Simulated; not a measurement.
The system is CrB2.

```
CELL_PARAMETERS angstrom
2.97000 0.00000 0.00000
-1.48500 2.57210 0.00000
0.00000 0.00000 3.07000
ATOMIC_POSITIONS crystal
Cr 0.00000 0.00000 0.00000
B 0.66667 0.33333 0.50000
B 0.33333 0.66667 0.50000
```

```yaml
Program: an electronic-structure code
Task: relaxation of cell and atoms
Functional: HSE06
Potentials_or_basis: built-in PAW
Cutoff: "420 eV (not typed: the program's choice for these potentials)"
k_mesh: 6 × 6 × 6
Occupations: fermi-dirac, width 0.05 eV
Spin: collinear spin, ferromagnetic start
Starting_moments: "[3.0, 0.0, 0.0] μB"
```

At the start: volume 7.82 Å³/atom.

**Question.** How do energy, volume and symmetry change on relaxing?

**Answer.** It ends after 7 steps and the volume is 8.00 Å³/atom (+2.3 %); space group P6/mmm (No. 191, to 0.05 Å); moment 2.44 μB per cell.

Step by step:
```tsv
step	energy change (eV)	largest force (eV/Å)	volume (Å³)
1	0.0000	0.0000	23.45
2	-0.0074	0.0000	23.76
3	-0.0089	0.0000	24.01
4	-0.0089	0.0000	24.00
5	-0.0097	0.0000	24.00
6	-0.0097	0.0000	24.00
7	-0.0097	0.0000	24.00
```

Final structure:
```xyz
3
Lattice="2.9870 0.0000 0.0000 -1.4935 2.5868 0.0000 0.0000 0.0000 3.1061" Properties=species:S:1:pos:R:3 pbc="T T T"
Cr    0.0000    0.0000    0.0000
B     1.4935    0.8623    1.5530
B     0.0000    1.7245    1.5530
```

Caveat: the k mesh is coarse (spacing up to 0.41 Å⁻¹), so the values aren't converged, least of all with exact exchange; the magnetic or orbital state may not be the lowest; the plane-wave basis is chosen anew once the cell has moved, so the energies of steps on either side of that aren't comparable; a cell with one magnetic atom can't hold antiferromagnetic order, which such compounds often take; the PAW data sets come from PBE, with cores solved anew for the run's functional, which leaves a small shift of forces and pressure.

Time and hardware: the HSE06 cell relaxation behind this (3 atoms in its input) took 3.3 min of wall time on one NVIDIA H100 GPU, with 2 threads of AMD EPYC 7R13 (Zen 3). The host was shared with other jobs. The program was a development build.
